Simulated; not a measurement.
C₃N₄: input, output and frames of a trajectory

The calculation used an electronic-structure code, DFT PBE, scalar-relativistic, plane waves, PAW. The runs took a 420 eV cutoff, a shifted (0.5, 0.0, 0.0 steps) 2×3×3 mesh and Fermi–Dirac smearing (0.026 eV). The mesh is coarse. No spin polarisation.

28 atoms, starting at 1.00 times the perfect crystal's volume (space group P6_3/m); Langevin thermostat at 300 K (friction 0.02 fs⁻¹), fixed cell; 196 steps of 2 fs. The run is short and not equilibrated.

Self-consistency was reached.

It took 11 min on 4 threads of Arm Neoverse V1, on a shared host, peak memory 0.66 GiB.

Command:
```bash
dft run input.yaml --threads 4 --pin off --max-ram 9216MiB --backend cpu --events-out ev --progress --plain --runs-dir out
```

Input:
```yaml
crystal:
  lattice:
    - [0.0, 0.0, -4.8440027808]
    - [3.2238075766, -5.5837985164, 0.0]
    - [-6.4476151531, 0.0, 0.0]
  atoms:
    - { symbol: C, position: [0.125, 0.4051010004, 0.2266663675] }
    - { symbol: C, position: [0.625, 0.4051010004, 0.2266663675] }
    - { symbol: C, position: [0.125, 0.8215653672, 0.5948989996] }
    - { symbol: C, position: [0.625, 0.8215653672, 0.5948989996] }
    - { symbol: C, position: [0.125, 0.7733336325, 0.1784346328] }
    - { symbol: C, position: [0.625, 0.7733336325, 0.1784346328] }
    - { symbol: C, position: [0.375, 0.5948989996, 0.7733336325] }
    - { symbol: C, position: [0.875, 0.5948989996, 0.7733336325] }
    - { symbol: C, position: [0.375, 0.1784346328, 0.4051010004] }
    - { symbol: C, position: [0.875, 0.1784346328, 0.4051010004] }
    - { symbol: C, position: [0.375, 0.2266663675, 0.8215653672] }
    - { symbol: C, position: [0.875, 0.2266663675, 0.8215653672] }
    - { symbol: "N", position: [0.125, 0.2965125032, 0.9665919681] }
    - { symbol: "N", position: [0.625, 0.2965125032, 0.9665919681] }
    - { symbol: "N", position: [0.125, 0.6700794649, 0.7034874968] }
    - { symbol: "N", position: [0.625, 0.6700794649, 0.7034874968] }
    - { symbol: "N", position: [0.125, 0.0334080319, 0.3299205351] }
    - { symbol: "N", position: [0.625, 0.0334080319, 0.3299205351] }
    - { symbol: "N", position: [0.375, 0.7034874968, 0.0334080319] }
    - { symbol: "N", position: [0.875, 0.7034874968, 0.0334080319] }
    - { symbol: "N", position: [0.375, 0.3299205351, 0.2965125032] }
    - { symbol: "N", position: [0.875, 0.3299205351, 0.2965125032] }
    - { symbol: "N", position: [0.375, 0.9665919681, 0.6700794649] }
    - { symbol: "N", position: [0.875, 0.9665919681, 0.6700794649] }
    - { symbol: "N", position: [0.125, 0.6666666667, 0.3333333333] }
    - { symbol: "N", position: [0.625, 0.6666666667, 0.3333333333] }
    - { symbol: "N", position: [0.375, 0.3333333333, 0.6666666667] }
    - { symbol: "N", position: [0.875, 0.3333333333, 0.6666666667] }
basis:
  ecutwfc: 420
kpoints:
  mp_grid: { grid: [2, 3, 3], shift: [0.5, 0.0, 0.0] }
hamiltonian:
  xc: pbe
scf:
  occupations: { method: fermi_dirac, width: 0.0259 }
  lower_state_search: "off"
  convergence: { dr2_threshold: 1.0e-07 }
output:
  forces: true
  stress: true
md:
  timestep: 2.0
  n_steps: 196
  ensemble: nvt_langevin
  temperature: 300.0
  initial_velocities: maxwell_boltzmann
  seed: 29721
  friction: 0.02
```

Output (its end):
```
...
  E_paw        = -3234.172371  (= ΣΔE_a)
  E_vpaw       = -393.143469  (= ΣTr[D̂ρ^β])
  E_aug_tail   = 0.001823  (compensation charges beyond the density's cutoff)
  E_ewald      = -5703.247820
  E_smearing   = -0.000000  (= −TS)
  E_closure    = 0.000000  (closes the sum)
  Σ components = -9138.746246   (vs F -9138.746246, Δ=0.00e0)
--- Forces (eV/Å), atoms counted from 1 ---
  atom   1  C      1.14677604    -0.09301997    -0.08096614
  atom   2  C     -1.75461014     0.01568180    -0.75545202
  atom   3  C      0.11967680     0.10617130    -0.40594166
  atom   4  C     -1.21141591    -1.22178430    -0.37586474
  atom   5  C     -0.37522726     1.25598437     0.52355835
  atom   6  C      1.39457301    -2.37564575    -1.53856115
  atom   7  C     -1.29439926     0.28153832     0.11006570
  atom   8  C      0.51721470     0.53079094     0.79614909
  atom   9  C     -0.17082895    -0.08637051    -1.30531127
  atom  10  C      0.25517822    -0.88556677     1.44780915
  atom  11  C     -0.26755296    -0.83234970     0.06745138
  atom  12  C      0.67475709    -0.14344356    -1.45293276
  atom  13  N      1.21739622     0.69285656     0.17402404
  atom  14  N      0.58731937     0.62261413     0.50910914
  atom  15  N      0.98555835    -0.56257422    -1.76148096
  atom  16  N      1.46027618    -0.51707114     0.15788103
  atom  17  N      0.41908837     0.67007688    -1.32559705
  atom  18  N      0.01020021    -2.44991697     0.42730136
  atom  19  N     -0.22540044    -0.41542266     2.82215205
  atom  20  N     -0.62137067     0.41194692    -0.40559904
  atom  21  N     -0.61495850     0.10164833    -0.83861462
  atom  22  N     -0.72376669     0.15027308     1.81291828
  atom  23  N      0.21514370     2.66220700     0.00353166
  atom  24  N     -0.68315472    -0.47672283     0.64270289
  atom  25  N      0.29256981     0.31710721    -0.88910437
  atom  26  N     -0.50177136     2.10884131     1.38044065
  atom  27  N     -0.06706821    -1.07650114     0.63464614
  atom  28  N     -0.78424487     1.20862908    -0.37431080
  max |Σ_I F_I| component: 4.19e-5 eV/Å
--- Stress (GPa, compression-positive) ---
        0.756219      -1.202841      -0.615697
       -1.202842       1.829209       0.617789
       -0.615698       0.617789      -0.260171
  P = ⅓ Tr σ = 0.7751 GPa (7.751 kbar)
--- MD trajectory: 196 steps, t = 0.0 → 392.0 fs ---
  final state: T = 318.3 K   F+E_penalty+E_count = -9138.74624602 eV   E_kin = 1.152011 eV
```

Frames along the run (Å, eV/Å; dE is the potential energy from the first frame):

```xyz
28
Lattice="0.000 0.000 -4.844 3.224 -5.584 0.000 -6.448 0.000 0.000" Properties=species:S:1:pos:R:3:forces:R:3 pbc="T T T" time_fs=0.00 dE_eV=0.0000 T_K=289
C    -0.155   -2.262   -0.606    0.024   -0.018    0.000
C    -0.155   -2.262   -3.028    0.024   -0.018    0.000
C    -1.187   -4.587   -0.606    0.003    0.030    0.000
C    -1.187   -4.587   -3.028    0.003    0.030    0.000
C     1.343   -4.318   -0.606   -0.027   -0.012    0.000
C     1.343   -4.318   -3.028   -0.027   -0.012    0.000
C    -3.068   -3.322   -1.817   -0.024    0.018    0.000
C    -3.068   -3.322   -4.239   -0.024    0.018    0.000
C    -2.037   -0.996   -1.817   -0.003   -0.030    0.000
C    -2.037   -0.996   -4.239   -0.003   -0.030    0.000
C    -4.566   -1.266   -1.817    0.027    0.012    0.000
C    -4.566   -1.266   -4.239    0.027    0.012    0.000
N    -5.276   -1.656   -0.606   -0.023   -0.021    0.000
N    -5.276   -1.656   -3.028   -0.023   -0.021    0.000
N    -2.376   -3.742   -0.606    0.030   -0.010    0.000
N    -2.376   -3.742   -3.028    0.030   -0.010    0.000
N    -2.019   -0.187   -0.606   -0.006    0.031    0.000
N    -2.019   -0.187   -3.028   -0.006    0.031    0.000
N     2.053   -3.928   -1.817    0.023    0.021    0.000
N     2.053   -3.928   -4.239    0.023    0.021    0.000
N    -0.848   -1.842   -1.817   -0.030    0.010    0.000
N    -0.848   -1.842   -4.239   -0.030    0.010    0.000
N    -1.204   -5.397   -1.817    0.006   -0.031    0.000
N    -1.204   -5.397   -4.239    0.006   -0.031    0.000
N     0.000   -3.723   -0.606    0.000    0.000    0.000
N     0.000   -3.723   -3.028    0.000    0.000    0.000
N    -3.224   -1.861   -1.817    0.000    0.000    0.000
N    -3.224   -1.861   -4.239    0.000    0.000    0.000
28
Lattice="0.000 0.000 -4.844 3.224 -5.584 0.000 -6.448 0.000 0.000" Properties=species:S:1:pos:R:3:forces:R:3 pbc="T T T" time_fs=56.00 dE_eV=0.7573 T_K=289
C    -0.169   -2.188   -0.597    0.801   -1.384   -0.365
C    -0.082   -2.247   -3.011   -2.388    0.097   -0.409
C    -1.157   -4.558   -0.565    0.144    0.611   -2.521
C    -1.171   -4.580   -3.017   -0.235    1.039   -0.247
C     1.370   -4.286   -0.588   -0.042    0.462   -0.076
C     1.370   -4.240   -3.016    0.293   -0.883   -0.409
C    -3.075   -3.268   -1.841    1.997   -0.250    0.350
C    -3.024   -3.324   -4.277   -0.498    0.619    1.287
C    -2.004   -0.943   -1.826   -0.354    0.722    0.682
C    -2.035   -0.985   -4.221    0.763    0.995   -0.340
C    -4.538   -1.266   -1.797   -0.252    1.364    0.086
C    -4.530   -1.242   -4.224   -0.470   -0.258   -0.644
N    -5.267   -1.665   -0.594    1.395    1.041    0.406
N    -5.273   -1.628   -2.998    1.748    0.677   -1.052
N    -2.354   -3.717   -0.616    0.171   -0.007   -0.122
N    -2.377   -3.734   -3.037    0.872    0.050   -0.330
N    -2.009   -0.136   -0.565    0.257   -0.746   -1.601
N    -2.008   -0.120   -3.039    0.076   -1.129    0.930
N     2.100   -3.839   -1.825   -2.198   -1.444    0.555
N     2.120   -3.929   -4.233   -1.211    0.370   -0.379
N    -0.813   -1.731   -1.808    0.472   -1.018   -0.205
N    -0.851   -1.895   -4.247   -0.515    1.571    1.207
N    -1.194   -5.348   -1.820    0.027   -1.803    0.684
N    -1.152   -5.360   -4.269   -0.489   -1.217    2.330
N     0.028   -3.700   -0.622   -0.102    0.653    0.432
N     0.016   -3.684   -3.013    0.985    0.122   -0.021
N    -3.178   -1.810   -1.797   -0.934   -0.378   -0.494
N    -3.197   -1.838   -4.240   -0.312    0.124    0.267
28
Lattice="0.000 0.000 -4.844 3.224 -5.584 0.000 -6.448 0.000 0.000" Properties=species:S:1:pos:R:3:forces:R:3 pbc="T T T" time_fs=112.00 dE_eV=1.1985 T_K=241
C    -0.198   -2.270   -0.598    0.725    1.757   -0.653
C    -0.137   -2.194   -3.073   -0.625   -0.402    2.099
C    -1.244   -4.505   -0.591    1.469   -1.449   -1.325
C    -1.187   -4.526   -3.002   -0.728   -0.139   -1.008
C     1.321   -4.267   -0.631    0.195   -0.005    0.186
C     1.281   -4.286   -3.054    1.672    0.618   -0.930
C    -3.135   -3.277   -1.828    1.563   -0.131   -0.862
C    -3.068   -3.272   -4.278   -0.787   -1.127    0.244
C    -2.034   -0.886   -1.856    0.830   -2.400    0.855
C    -2.039   -0.965   -4.282   -0.013   -0.555    0.930
C    -4.522   -1.205   -1.841   -3.005    0.042    0.075
C    -4.563   -1.209   -4.286   -1.119   -0.232    0.411
N    -5.321   -1.580   -0.633    0.653    0.030    0.653
N    -5.290   -1.592   -3.074    0.980    0.426   -0.086
N    -2.419   -3.772   -0.663   -1.281    1.778    1.270
N    -2.425   -3.714   -3.040    0.377   -0.008    0.000
N    -1.944   -0.140   -0.578   -0.934    0.268   -3.336
N    -1.983   -0.152   -3.114   -0.536    0.874    2.909
N     2.049   -3.893   -1.838   -2.097   -0.641   -0.468
N     2.025   -3.881   -4.319    0.131    1.010    2.323
N    -0.834   -1.813   -1.819   -1.856    0.880   -1.000
N    -0.914   -1.853   -4.215    1.455   -0.802   -1.756
N    -1.159   -5.345   -1.827   -0.064   -0.153    0.191
N    -1.234   -5.313   -4.255    0.627   -1.271    0.654
N    -0.053   -3.674   -0.628    1.079   -0.363    0.713
N    -0.002   -3.680   -2.993   -0.290    0.258   -1.039
N    -3.280   -1.801   -1.778    2.502    0.033   -0.877
N    -3.207   -1.849   -4.248   -0.924    1.703   -0.173
28
Lattice="0.000 0.000 -4.844 3.224 -5.584 0.000 -6.448 0.000 0.000" Properties=species:S:1:pos:R:3:forces:R:3 pbc="T T T" time_fs=168.00 dE_eV=1.1577 T_K=372
C    -0.199   -2.180   -0.596    0.987   -0.684   -0.939
C    -0.183   -2.111   -3.007    0.833   -1.599   -0.423
C    -1.219   -4.541   -0.578   -0.154    0.050   -0.433
C    -1.193   -4.506   -2.975    0.762   -0.563   -0.608
C     1.260   -4.255   -0.649    1.333    1.245    1.178
C     1.359   -4.212   -3.025   -0.546    0.765   -1.214
C    -3.094   -3.264   -1.826    0.904    0.750   -0.915
C    -3.085   -3.274   -4.252    0.297   -0.343   -0.987
C    -2.068   -0.893   -1.853   -0.009   -0.654    0.023
C    -2.006   -0.902   -4.300   -1.202    0.300    1.024
C    -4.604   -1.187   -1.818    0.435   -0.568    0.086
C    -4.515   -1.221   -4.260   -2.024    0.209    0.589
N    -5.271   -1.660   -0.650    0.135    0.862    2.001
N    -5.339   -1.516   -3.002    1.498   -0.024   -1.482
N    -2.405   -3.678   -0.687    0.524   -0.423    3.496
N    -2.374   -3.743   -3.033   -2.056    1.656    0.022
N    -2.108   -0.099   -0.639    0.909    0.003   -0.705
N    -1.971   -0.063   -3.088   -0.611   -1.369    1.436
N     2.023   -3.758   -1.838   -1.262   -1.849    0.037
N     2.043   -3.877   -4.274    0.052    0.540    0.333
N    -0.870   -1.759   -1.817   -1.183    1.001    0.199
N    -0.873   -1.754   -4.273    0.391    0.115    0.709
N    -1.187   -5.352   -1.761    0.012    1.273   -1.273
N    -1.276   -5.351   -4.214    0.911    0.658   -0.568
N    -0.054   -3.671   -0.574    0.382    0.569    0.187
N     0.010   -3.573   -2.957   -1.070   -2.159   -1.042
N    -3.230   -1.777   -1.802   -0.160   -0.191   -0.988
N    -3.213   -1.808   -4.233   -0.088    0.430    0.260
28
Lattice="0.000 0.000 -4.844 3.224 -5.584 0.000 -6.448 0.000 0.000" Properties=species:S:1:pos:R:3:forces:R:3 pbc="T T T" time_fs=224.00 dE_eV=1.0219 T_K=312
C    -0.158   -2.156   -0.649   -0.754   -0.156   -0.664
C    -0.190   -2.186   -3.058    0.546    0.096   -1.093
C    -1.249   -4.508   -0.563    0.035   -0.088   -1.841
C    -1.169   -4.505   -3.025   -0.148   -0.431    0.031
C     1.270   -4.245   -0.667    1.145    0.253    0.932
C     1.359   -4.237   -3.033   -0.529   -0.253   -0.825
C    -3.103   -3.256   -1.834    1.504    0.651    0.245
C    -3.142   -3.259   -4.209    2.521    0.352   -1.867
C    -2.052   -0.911   -1.868   -0.742   -0.488    0.029
C    -2.023   -0.923   -4.305   -0.809    0.249    0.826
C    -4.596   -1.171   -1.876    1.087   -0.876    1.414
C    -4.604   -1.159   -4.229    1.322   -1.104   -1.403
N    -5.313   -1.530   -0.628    0.576   -0.334   -0.630
N    -5.246   -1.669   -3.064   -0.764    1.070    0.370
N    -2.463   -3.708   -0.600    1.210   -0.115    0.037
N    -2.343   -3.677   -3.056   -2.001    0.617    1.053
N    -2.111   -0.110   -0.670    0.796    0.551    0.597
N    -2.011   -0.110   -3.029   -0.090    1.074   -1.814
N     2.069   -3.847   -1.837   -2.112   -0.740   -0.340
N     2.045   -3.890   -4.270   -1.160   -0.032    0.851
N    -0.897   -1.774   -1.902    1.070    0.079    1.808
N    -0.830   -1.702   -4.323   -0.011   -0.451    1.454
N    -1.191   -5.340   -1.828   -0.485    1.312    0.003
N    -1.192   -5.340   -4.229   -0.165    1.649    0.164
N    -0.066   -3.619   -0.658    1.221   -0.781    0.727
N     0.002   -3.622   -3.044   -0.352   -0.818   -0.292
N    -3.237   -1.788   -1.876   -0.407   -0.342    0.675
N    -3.179   -1.771   -4.245   -2.503   -0.942   -0.448
28
Lattice="0.000 0.000 -4.844 3.224 -5.584 0.000 -6.448 0.000 0.000" Properties=species:S:1:pos:R:3:forces:R:3 pbc="T T T" time_fs=280.00 dE_eV=0.9131 T_K=323
C    -0.221   -2.250   -0.524    0.450    1.044   -0.210
C    -0.200   -2.236   -2.917   -0.655    1.164   -1.654
C    -1.301   -4.505   -0.584    1.447   -1.230    1.069
C    -1.226   -4.524   -2.990   -0.224    0.166    0.103
C     1.269   -4.264   -0.587    0.834   -0.559   -0.184
C     1.355   -4.201   -3.029   -1.294   -2.119    0.646
C    -3.107   -3.249   -1.789   -0.616    0.392    0.549
C    -3.109   -3.237   -4.201   -0.170    0.868    0.382
C    -2.078   -0.943   -1.729    0.287    0.825   -1.563
C    -2.072   -0.924   -4.197    0.074    0.139    1.200
C    -4.615   -1.184   -1.807    0.281   -1.052    1.484
C    -4.646   -1.189   -4.187    1.269   -0.199    0.244
N    -5.312   -1.585   -0.538   -0.953   -0.454   -0.686
N    -5.320   -1.642   -2.969    0.259    0.343   -0.216
N    -2.424   -3.603   -0.540    1.153   -1.499   -1.661
N    -2.427   -3.689   -2.982    0.017    0.313   -0.298
N    -2.084   -0.131   -0.550    0.407    0.404   -0.141
N    -1.996   -0.101   -2.978   -0.346   -0.209   -0.386
N     2.035   -3.929   -1.797    0.522    1.577    0.375
N     2.046   -3.876   -4.247   -0.827    0.290    0.906
N    -0.911   -1.814   -1.737    0.336   -0.030    0.625
N    -0.911   -1.828   -4.162    0.040    0.459   -0.385
N    -1.301   -5.363   -1.807    0.063    2.357    1.333
N    -1.200   -5.330   -4.145   -1.148    0.255   -2.398
N    -0.055   -3.707   -0.597   -0.228    1.116    0.087
N    -0.052   -3.626   -3.026    1.189   -1.678    0.783
N    -3.251   -1.764   -1.785   -1.018   -1.181   -0.060
N    -3.252   -1.752   -4.188   -1.148   -1.502    0.055
28
Lattice="0.000 0.000 -4.844 3.224 -5.584 0.000 -6.448 0.000 0.000" Properties=species:S:1:pos:R:3:forces:R:3 pbc="T T T" time_fs=336.00 dE_eV=1.1260 T_K=199
C    -0.231   -2.187   -0.522   -0.163    0.550    1.243
C    -0.245   -2.101   -2.912   -0.013   -0.558   -0.425
C    -1.336   -4.440   -0.513    1.643   -1.269    1.129
C    -1.315   -4.434   -2.892    0.268   -0.393   -1.093
C     1.269   -4.230   -0.487   -1.637   -0.451   -0.493
C     1.275   -4.190   -2.941   -1.760   -0.739    1.110
C    -3.176   -3.191   -1.681   -0.718   -0.650   -0.720
C    -3.144   -3.142   -4.143   -1.250   -1.348    1.385
C    -2.133   -0.913   -1.682    0.715    0.874   -0.909
C    -2.181   -0.875   -4.128    1.813   -0.008    0.669
C    -4.630   -1.142   -1.694   -1.506    0.355   -1.326
C    -4.691   -1.126   -4.115    0.233   -0.218   -2.100
N    -5.371   -1.580   -0.566    0.799    0.243    2.507
N    -5.383   -1.451   -2.947   -0.364   -1.517    1.750
N    -2.471   -3.590   -0.447   -0.189    0.460   -2.372
N    -2.516   -3.595   -2.915    1.479   -0.689    0.672
N    -2.124   -0.107   -0.490   -0.477    0.734    0.324
N    -2.109   -0.046   -2.904   -0.653   -1.407   -0.549
N     1.985   -3.929   -1.690    1.222    1.977   -0.355
N     1.904   -3.773   -4.148    1.993    0.497    0.468
N    -0.904   -1.746   -1.685   -2.172    1.039   -0.963
N    -0.932   -1.673   -4.096   -0.069   -0.466   -1.320
N    -1.278   -5.259   -1.691   -0.636    0.114   -0.559
N    -1.420   -5.292   -4.162    0.969    1.563    0.997
N    -0.107   -3.624   -0.485    0.071    0.200   -0.080
N    -0.114   -3.577   -2.910    0.578   -0.479   -0.175
N    -3.341   -1.761   -1.768    0.964    0.680    1.127
N    -3.317   -1.740   -4.154   -1.139    0.907    0.058
28
Lattice="0.000 0.000 -4.844 3.224 -5.584 0.000 -6.448 0.000 0.000" Properties=species:S:1:pos:R:3:forces:R:3 pbc="T T T" time_fs=392.00 dE_eV=0.9202 T_K=318
C    -0.281   -2.085   -0.452    1.147   -0.093   -0.081
C    -0.209   -2.061   -2.866   -1.755    0.016   -0.755
C    -1.304   -4.437   -0.430    0.120    0.106   -0.406
C    -1.258   -4.387   -2.867   -1.211   -1.222   -0.376
C     1.262   -4.154   -0.484   -0.375    1.256    0.524
C     1.214   -4.038   -2.872    1.395   -2.376   -1.539
C    -3.113   -3.116   -1.679   -1.294    0.282    0.110
C    -3.188   -3.145   -4.103    0.517    0.531    0.796
C    -2.119   -0.772   -1.646   -0.171   -0.086   -1.305
C    -2.134   -0.769   -4.104    0.255   -0.886    1.448
C    -4.640   -1.092   -1.647   -0.268   -0.832    0.067
C    -4.678   -1.101   -4.051    0.675   -0.143   -1.453
N    -5.370   -1.535   -0.441    1.217    0.693    0.174
N    -5.351   -1.527   -2.873    0.587    0.623    0.509
N    -2.494   -3.554   -0.426    0.986   -0.563   -1.761
N    -2.473   -3.552   -2.878    1.460   -0.517    0.158
N    -2.147    0.003   -0.441    0.419    0.670   -1.326
N    -2.113    0.086   -2.881    0.010   -2.450    0.427
N     1.958   -3.682   -1.729   -0.225   -0.415    2.822
N     1.976   -3.767   -4.104   -0.621    0.412   -0.406
N    -0.912   -1.624   -1.653   -0.615    0.102   -0.839
N    -0.908   -1.608   -4.118   -0.724    0.150    1.813
N    -1.353   -5.269   -1.650    0.215    2.662    0.004
N    -1.280   -5.221   -4.079   -0.683   -0.477    0.643
N    -0.120   -3.566   -0.442    0.293    0.317   -0.889
N    -0.101   -3.551   -2.926   -0.502    2.109    1.380
N    -3.288   -1.634   -1.692   -0.067   -1.077    0.635
N    -3.301   -1.694   -4.073   -0.784    1.209   -0.374
```